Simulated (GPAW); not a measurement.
Write an ASE script for GPAW 26.7.0 that does the following.

```yaml
Task: relaxation of cell and atoms
Functional: PBEsol
Dispersion: D3(BJ)+ATM
Potentials_or_basis: PAW data sets generated in the run's folder for this functional
Cutoff: 600 eV
Basis: pw
k_mesh: 10 × 10 × 5
Occupations: fermi-dirac, width 0.05 eV
Spin: no spin polarisation
Maxiter: 150
Optimizer: BFGS
Fmax: 0.02 eV/Å
Max_steps: 60
Convergence: density=1e-05 forces=0.0001
```

The system is Zn.

```
Zn
1.0
     2.67000    0.00000    0.00000
    -1.33500    2.31229    0.00000
     0.00000    0.00000    4.96600
Zn
2
Direct
  0.66667 0.33333 0.75000
  0.33333 0.66667 0.25000
```

The input as run:

run.py

```python
from ase import Atoms
from ase.calculators.mixing import SumCalculator
from ase.filters import FrechetCellFilter
from ase.io import write
from ase.optimize import BFGS
from dftd3.ase import DFTD3
from gpaw import GPAW, PW, setup_paths

setup_paths.insert(0, '.')

atoms = Atoms(['Zn', 'Zn'],
              cell=[[2.67, 0.0, 0.0],
                    [-1.335, 2.3122878281, 0.0],
                    [0.0, 0.0, 4.966]],
              scaled_positions=[[0.6666666667, 0.3333333333, 0.75],
                                [0.3333333333, 0.6666666667, 0.25]],
              pbc=True)

calc = GPAW(mode=PW(600),
            xc='PBEsol',
            kpts={'size': (10, 10, 5), 'gamma': True},
            occupations={'name': 'fermi-dirac', 'width': 0.05},
            nbands=21,
            convergence={'density': 1e-05, 'forces': 0.0001},
            maxiter=150,
            txt='gpaw.txt')
atoms.calc = SumCalculator([calc, DFTD3(damping='d3bj', params_tweaks=dict(method='pbesol', atm=True))])
opt = BFGS(FrechetCellFilter(atoms), trajectory='relax.traj', logfile='-')
done = opt.run(fmax=0.02, steps=60)
calc.write('gs.gpw')
write('result.traj', atoms)
print('Converged:', done)
print('Cell:', atoms.cell.cellpar().round(4))
print('Volume:', round(atoms.get_volume(), 4))
print(atoms.get_scaled_positions().round(5))
```

Potentials or basis: PAW data sets generated in the run's folder for this functional, pw.

Launch:

```bash
$ gpaw-setup -f PBEsol Zn
$ OMP_NUM_THREADS=1 python run.py
```

Results of the run:

* Relaxed volume: 13.64 Å³/atom
* Relaxed cell: a = 2.577 Å, b = 2.577 Å, c = 4.743 Å, α = 90.00°, β = 90.00°, γ = 120.00°
* Space group after relaxing (to 0.05 Å): P6_3/mmc (No. 194)
* Energy gained by relaxing: 51.6 meV/atom
* Ionic steps: 7
* Pressure after relaxing: 0.1 GPa
* Band gap on the k mesh: none (metal or under the smearing width)
* Dispersion energy per atom: -0.355 eV

Caveat: the real-space grid changes only in steps as the cell moves; pairwise dispersion overbinds metals, which lowers pressure and volume.

Run time: 110 s on 1 thread of Arm Neoverse V2, with other jobs on the host, peak memory 0.24 GiB.
